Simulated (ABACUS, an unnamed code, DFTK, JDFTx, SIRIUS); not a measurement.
Programs and potentials compared: the bulk modulus of 10 crystals

The same calculation (PBEsol, Γ-centred k mesh with a spacing near 0.25 Å⁻¹, Fermi-Dirac smearing of 0.05 eV, no spin-orbit coupling) was run on each cell with:

- A: SIRIUS, PseudoDojo 0.4.1 PBEsol standard (scalar relativistic), cutoffs 490 to 1202 eV
- B: unnamed-code LAPW, all-electron LAPW, scalar-relativistic
- C: JDFTx, PseudoDojo-SR-PBEsol-0.4.1-standard with smoothed tails, cutoffs 490 to 1197 eV
- D: DFTK, dojo.nc.sr.pbesol.v0_4_1.standard.upf (PBEsol), cutoffs 653 to 1197 eV
- E: ABACUS, PseudoDojo NC SR 0.4.1 PBEsol standard, cutoffs 490 to 1211 eV

Moduli come from Birch-Murnaghan fits over scaled cells with fixed shape and fractions, which off cubic symmetry can lie above the relaxed values. Among the elements in a form other than the usual one at room conditions: Si, C. Spin polarisation and spin-orbit coupling are off unless named.

| crystal | A (GPa) | B (GPa) | C (GPa) | D (GPa) | E (GPa) |
| --- | --- | --- | --- | --- | --- |
| NaF (Fm-3m) | 48.52 | 48.46 | 48.53 | 48.53 | 48.51 |
| AuIn2 (Fm-3m) | 61.31 | 61.33 | 61.31 | 61.31 | 61.30 |
| GaAs (F-43m) | 68.83 | 68.94 | 68.82 | 68.84 | 68.84 |
| LiF (Fm-3m) | 72.94 | 72.42 | 72.98 | 72.98 | 72.94 |
| Al (Fm-3m) | 84.08 | 82.98 | 84.08 | 84.04 | 84.08 |
| Hf (P6_3/mmc, 2 atoms) | 113.94 | 113.53 | 113.88 | 113.88 | 113.94 |
| Si (P6/mmm, 1 atom) | 116.50 | 116.60 | 116.50 | 116.53 | 116.50 |
| KTaO3 (Pm-3m) | 202.92 | 201.36 | 202.94 | 202.93 | 202.91 |
| W (Im-3m) | 316.97 | 315.64 | 316.97 | 316.94 | 316.93 |
| C (P6_3/mmc, 4 atoms) | 449.58 | 450.96 | 449.60 | 449.60 | 449.61 |

Against the all-electron result, the mean absolute deviation is A 0.43, C 0.44, D 0.42, E 0.43 %. The largest single deviation is +1.33 %, for Al in A. The figures use the values as printed. The all-electron reference has errors of its own basis, so a deviation may be partly its. Meshes of this size aren't converged for metals, which the comparison doesn't need. The functional is the same throughout, so these differences measure potentials, basis sets and numerical settings.

Wall-clock times, where recorded: PBEsol equation of state in the unnamed code (10 runs), 21 s to 2.2 min each on 1 to 4 threads. They ran on various AMD EPYC, Arm Neoverse and Intel Xeon processors. The hosts were shared, so the times are rough. The unnamed code was a development build.
